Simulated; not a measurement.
# Li2O (I4/mmm): single point with PBE

Aim: the single point of Li2O with PBE.

All numbers are computed with an electronic-structure code; they aren't measurements. Logs are shortened: lines on timing, memory, paths and dates and some standing lists are left out, and cuts for length are marked.

## Step 1: The cell of the first run

It takes space group I4/mmm (No. 139, tetragonal). Conventional cell: a = 3.291 Å, b = 3.291 Å, c = 4.607 Å, α = 90.00°, β = 90.00°, γ = 90.00°. O (site symmetry 4/mmm) has 8 Li at 2.01 Å as nearest neighbours. Around Li (site symmetry -4m2) lie 4 O at 2.01 Å and 2 Li at 2.30 Å.

The cell comes from a database or a generator and needn't be the stable form of this composition.

## Step 2: Single point, PBE (strain = -0.01)

input.yaml reads:

```yaml
crystal:
  lattice:
    - [0.0, 2.3268543819, 2.3035858381]
    - [2.3268543819, 0.0, 2.3035858381]
    - [2.3268543819, 2.3268543819, 0.0]
  atoms:
    - { symbol: O, position: [0.0, 0.0, 0.0] }
    - { symbol: Li, position: [0.25, 0.25, 0.25] }
    - { symbol: Li, position: [0.75, 0.75, 0.75] }
kpoints:
  mp_grid: { grid: [10, 10, 10] }
scf:
  occupations: { method: fermi_dirac, width: 0.05 }
hamiltonian:
  xc: pbe
  pseudopotentials: { kind: all_electron, lapw: { basis_error: 0.002 } }
output:
  forces: true
  stress: true
  eigenvalues: true
```

Potentials or basis: all-electron LAPW, scalar-relativistic.

Run with:

```bash
> dft run input.yaml --threads 2 --pin off --max-ram 6144MiB --backend cpu --events-out ev --progress --plain --runs-dir out
```

Log:

```text
Warning: RAYON_NUM_THREADS=2 ignored (pool sized by the plan → 2); use --threads N
LAPW: plane waves up to 8.189 Å⁻¹, error target 2.0e-3 eV per atom; small_component_spin mean_spin; Li in spheres of 0.893 Å, 3 of its electrons in bands, Dirac shells []; O in spheres of 1.115 Å, 6 of its electrons in bands, Dirac shells [] (how accurate: hamiltonian.pseudopotentials.lapw.basis_error, Limitations)
Engine: dft, x86_64-unknown-linux-gnu
Pseudopotentials: kind: all_electron
Pseudopotential: O, LAPW, valence charge 6, lapw/all_electron/scalar/gaussian/O, Koelling and Harmon's equation, gaussian nucleus
Pseudopotential: Li, LAPW, valence charge 3, lapw/all_electron/scalar/gaussian/Li, Koelling and Harmon's equation, gaussian nucleus
Functional definition: PBE
  parameter kappa = 0.804
  parameter beta = 0.06672455060314922
  exchange = pbe_x(kappa = kappa, mu = beta*pi^2/3)
  correlation = pbe_c(beta = beta)
Crystal: 3 atoms, lattice volume = 24.944 Å³
Basis set: ecut = 255.5085501617946 eV, 259 PW (Γ), exchange–correlation at level 2
Bands: 10, of which v1, the nominal top of the filled ones, is band 6 counted from 1 (5 counted from 0)
Symmetry: 16 space group operations
Space group: I4/mmm (ITA 139), of the structure as read, at distance tolerance 2.9e-5 Å
k-points: 102 of 1000
Non-local potential: O, projectors of the file, none
Non-local potential: Li, projectors of the file, none
Initial density: superposition of atomic densities (chi_scale 0.1, normalization cell, long waves kept (reshape's long-wave potential 0.00 eV rms))
Initial wavefunctions: plane waves of lowest kinetic energy (no species holds an atomic orbital)
Functional: x = pbe(κ = 0.804, μ = 0.2195149727645171), c = pbe(β = 0.06672455060314922)
iter 1 solved again at ethr=2.17e-2 eV; its pass at ethr=1.00e-1 eV (dr2=2.61e0 eV) is discarded
SCF iter   1: F=—  HF=-2462.520594 eV  |F-HF|=—  |Δ(HF+E_count)|=         —  Δρ=8.84e-2  dr2=2.61e0  ethr=2.17e-2  ⟨swp⟩=2.0  Hψ=7303  notcnv=0
preconditioner: auto → none  [insulator: Δε(μ)=7.504 eV  Ē_g=17.758 eV  σ=0.050 eV  W_gap=1.00  n_scr=8 (ndim 8)  ℏωp=21.0 eV  f_vac=0.000  D(μ)=0.00/eV (n_scr^D=0)  ε∞_Penn≈2.4]
iter 2 solved again at ethr=1.15e-3 eV; its pass at ethr=2.17e-2 eV (dr2=1.38e-1 eV) is discarded
SCF iter   2: F=—  HF=-2461.396487 eV  |F-HF|=—  |Δ(HF+E_count)|=    1.12e0  Δρ=2.58e-2  dr2=1.38e-1  ethr=1.15e-3  ⟨swp⟩=2.0  Hψ=5569  notcnv=0
SCF iter   3: F=—  HF=-2460.807800 eV  |F-HF|=—  |Δ(HF+E_count)|=   5.89e-1  Δρ=1.66e-2  dr2=9.83e-2  ethr=1.15e-3  ⟨swp⟩=3.0  Hψ=3431  notcnv=0
SCF iter   4: F=—  HF=-2460.804350 eV  |F-HF|=—  |Δ(HF+E_count)|=         —  Δρ=2.47e-3  dr2=1.79e-3  ethr=8.19e-4  ⟨swp⟩=2.0  Hψ=3060  notcnv=0
the basis was enlarged: its passes take 106.0 KiB over the memory plan, 2 of 2 planned eigensolver slots
SCF iter   5: F=—  HF=-2460.803230 eV  |F-HF|=—  |Δ(HF+E_count)|=   1.12e-3  Δρ=2.92e-4  dr2=1.80e-5  ethr=1.50e-5  ⟨swp⟩=2.0  Hψ=2652  notcnv=0
SCF iter   6: F=—  HF=-2460.803239 eV  |F-HF|=—  |Δ(HF+E_count)|=   8.91e-6  Δρ=2.44e-5  dr2=9.90e-8  ethr=1.50e-7  ⟨swp⟩=2.9  Hψ=2842  notcnv=0
SCF iter   7: F=-2460.803239 eV  HF=-2460.803239 eV  |F-HF|=2.20e-9  |Δ(HF+E_count)|=   1.76e-7  Δρ=2.40e-6  dr2=9.84e-10  ethr=8.25e-10  ⟨swp⟩=3.0  Hψ=2933  notcnv=0
SCF 1 converged in 7 iterations: F = -2460.803239 eV  dr2 = 9.84e-10
SCF converged after 7 iterations
Free energy (F): -2460.803239 eV
Harris-Foulkes:  -2460.803239 eV  (|F-HF|=2.20e-9)
Internal energy: -2460.803239 eV  (E = F + TS)
E sigma→0 (E₀):  -2460.803239 eV
Fermi energy:    5.211247 eV
--- Per-component energies (eV) ---
  E_band       = -176.618310
  E_kinetic    = 2453.641729
  E_xc         = -338.075863
  E_electrostatic = -4576.369105  (all electrons and nuclei)
  E_smearing   = -0.000000  (= −TS)
  E_closure    = 0.000000  (closes the sum)
  E_atoms      = -2446.472762  (free atoms, spherical and without spin; not in F)
  Σ components = -2460.803239   (vs F -2460.803239, Δ=0.00e0)
  Basis errors (estimates in eV, not in F): energy 7.1e-4 per atom: plane waves 6.4e-4 (3.6e-4 summed), levels above the bands 2.0e-101, relativity 9.3e-8, radial functions 7.4e-5, core shells 4.9e-7; eigenvalues (radial functions only) 4.3e-5; not estimated: angular momenta, meshes, grids; target (lapw.basis_error) 2.0e-3; muffin-tin radii Li 0.893 Å, O 1.115 Å
--- Forces (eV/Å), atoms counted from 1 ---
  atom   1  O      0.00000000     0.00000000    -0.00000000
  atom   2  Li     0.00000000     0.00000000     0.00000000
  atom   3  Li     0.00000000     0.00000000     0.00000000
  max |Σ_I F_I| component: 6.94e-18 eV/Å
--- Stress (GPa, compression-positive) ---
       -1.304444       0.000000       0.000000
        0.000000      -1.304444       0.000000
        0.000000       0.000000       0.524514
  P = ⅓ Tr σ = -0.6948 GPa (-6.948 kbar)
--- Band table (eV; the first three rows and the last of 102) ---
  k-point 0: bands = ["-40.2877", "-39.9699", "-12.7314", "2.6769", "2.6769", "2.7065", "7.8600", "14.4867", "14.5810", "14.5810"]
  k-point 1: bands = ["-40.2785", "-39.9765", "-12.7124", "2.3489", "2.6288", "2.6521", "8.1369", "14.5425", "14.6871", "14.7192"]
  k-point 2: bands = ["-40.2528", "-39.9961", "-12.6610", "1.5752", "2.5082", "2.5391", "8.8331", "14.4648", "14.9626", "14.9658"]
  k-point 101: bands = ["-40.1572", "-40.0654", "-12.4572", "1.1174", "1.2909", "1.2909", "7.6299", "16.0822", "16.0822", "17.3602"]
```

Run time: 10 s. Hardware: 2 threads of Intel Xeon at 2.50GHz (Skylake/Cascade Lake), shared host; peak memory 0.32 GiB.

What came out:

```yaml
Free_energy: -2460.8032 eV
Pressure: -0.7 GPa
Band_gap_on_the_k_mesh: 4.92 eV, indirect (least direct gap 5.15 eV)
```
